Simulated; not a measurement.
**Polymorphs of K2MgH4**

Theory: DFT r2SCAN, scalar-relativistic, plane waves, PAW. All cells share a 500 eV cutoff and Γ-centred k meshes spaced at most 0.3 Å⁻¹ (0.19 for metals, 2π included).

Temperature and zero-point effects are left out. The comparison covers the computed candidates alone. No run is spin-polarised.

```tsv
#	started from	space group	atoms	V (Å³/atom)	ΔE (meV/atom)	gap on mesh (eV)
1	database cell	I4/mmm (No. 139)	7	15.5	0	4.08
2	sites of a reported Ti2FeS4 cell, changed	C2/m (No. 12)	7	15.3	80	3.53
3	sites of a reported K2PdBr4 cell	P4/mmm (No. 123)	7	20.2	196	0.91
```

The lowest structure: Space group I4/mmm (No. 139), tetragonal, a = 4.010 Å, c = 13.529 Å. K has 9 H at 2.80–2.84 Å; Mg is coordinated by 6 H at 2.00–2.01 Å; H on Wyckoff site e (2 atoms of the primitive cell) is coordinated by 1 Mg at 2.00 Å; H on Wyckoff site c (2 atoms of the primitive cell) is coordinated by 2 Mg at 2.01 Å. Its energy against the elements is -0.351 eV/atom. Energies over the elements count from the lowest elemental structures computed at the same level (H₂ as a molecule), with no empirical corrections.

Space group I4/mmm (No. 139). a = 4.010 Å, b = 4.010 Å, c = 13.529 Å, α = 90.00°, β = 90.00°, γ = 90.00°
| atom | site | symmetry | x | y | z |
| --- | --- | --- | --- | --- | --- |
| K | 4e | 4mm | 0.0000 | 0.0000 | 0.3560 |
| Mg | 2a | 4/mmm | 0.0000 | 0.0000 | 0.0000 |
| H | 4e | 4mm | 0.0000 | 0.0000 | 0.1479 |
| H | 4c | mmm. | 0.0000 | 0.5000 | 0.0000 |

The second: Space group C2/m (No. 12), monoclinic, a = 11.089 Å, b = 3.269 Å, c = 6.621 Å, β = 116.6°. Around K lie 7 H at 2.65–2.83 Å; Mg has 2 H at 1.93 Å and 4 H at 2.10 Å; H on Wyckoff site i (2 atoms of the primitive cell) has 2 Mg at 2.10 Å; H on Wyckoff site i (2 atoms of the primitive cell) has 1 Mg at 1.93 Å.

Time and hardware: 9 of the runs behind this needed 7.7 s to 3.1 min of wall time each (median 49 s), on 1 to 2 threads of various AMD EPYC, Arm Neoverse and Intel Xeon processors (where recorded). Among them: r2SCAN cell relaxation (5 runs, 2 to 7 atoms), 7.7 s to 3.1 min each on 1 to 2 threads; r2SCAN relaxation (2 atoms), 96 s on one thread. This isn't a like-for-like benchmark. Some hosts were shared, and the program was a development build.
